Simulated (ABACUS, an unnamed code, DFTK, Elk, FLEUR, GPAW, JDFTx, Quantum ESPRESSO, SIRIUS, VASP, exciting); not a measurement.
## One calculation of Ta, 12 ways

```xyz
1
Lattice="-1.6513 1.6513 1.6513 1.6513 -1.6513 1.6513 1.6513 1.6513 -1.6513" Properties=species:S:1:pos:R:3 pbc="T T T"
Ta    0.0000    0.0000    0.0000
```

Alike in all runs: task equation of state; functional PBEsol; k mesh 11 × 11 × 11; occupations fermi-dirac, width 0.05 eV; no spin polarisation; no spin-orbit coupling.

| program and potentials | plane-wave cutoff (eV) | notes | equilibrium volume (Å³/atom) | bulk modulus (GPa) |
| --- | --- | --- | --- | --- |
| ABACUS, PseudoDojo NC SR 0.4.1 PBEsol standard, plane waves | 789 | - | 17.64 | 211.6 |
| DFTK, PseudoDojo SR PBEsol 0.4.1 standard (PBEsol) | 952 | - | 17.64 | 211.6 |
| SIRIUS, all-electron FP-LAPW, apw+lo standard | - | - | 17.61 | 211.2 |
| Quantum ESPRESSO, GBRV 1.5 PBEsol | 762 | - | 17.62 | 213.0 |
| JDFTx, PseudoDojo-SR-PBEsol-0.4.1-standard with smoothed tails | 789 | - | 17.64 | 211.6 |
| unnamed code, all-electron LAPW, scalar-relativistic | - | - | 17.62 | 211.3 |
| FLEUR, all-electron, FLAPW | - | - | 17.62 | 212.6 |
| Elk, all-electron APW+lo, large basis | - | - | 17.62 | 211.5 |
| GPAW, PAW data sets generated for this functional | 600 | - | 17.66 | 211.8 |
| SIRIUS, PseudoDojo 0.4.1 PBEsol standard (scalar relativistic) | 807 | - | 17.64 | 211.6 |
| VASP, PBE PAW files Ta_pv, 520 eV | 520 | potentials made for PBE | 17.65 | 213.9 |
| exciting, all-electron LAPW+lo, shipped species files, valence relativity iora* | - | - | 17.62 | 209.0 |

The equilibrium volume spans 17.61 (SIRIUS, all-electron FP-LAPW, apw+lo standard) to 17.66 Å³/atom (GPAW, PAW data sets generated for this functional), with all-electron results at 17.61 to 17.62. The bulk modulus spans 209.0 (exciting, all-electron LAPW+lo, shipped species files, valence relativity iora*) to 213.9 GPa (VASP, PBE PAW files Ta_pv, 520 eV), with all-electron results at 209.0 to 212.6. For a metal such a mesh isn't converged, which the comparison doesn't need.

The functional is the same throughout but for its coding, so the spread measures potentials, basis and numerics; runs on potential files found faulty are left out.

Timing: PBEsol equation of state in GPAW, 83 s on one thread. The hosts were shared, so the times are rough. The unnamed code was a development build. Quantum ESPRESSO was version 7.5.
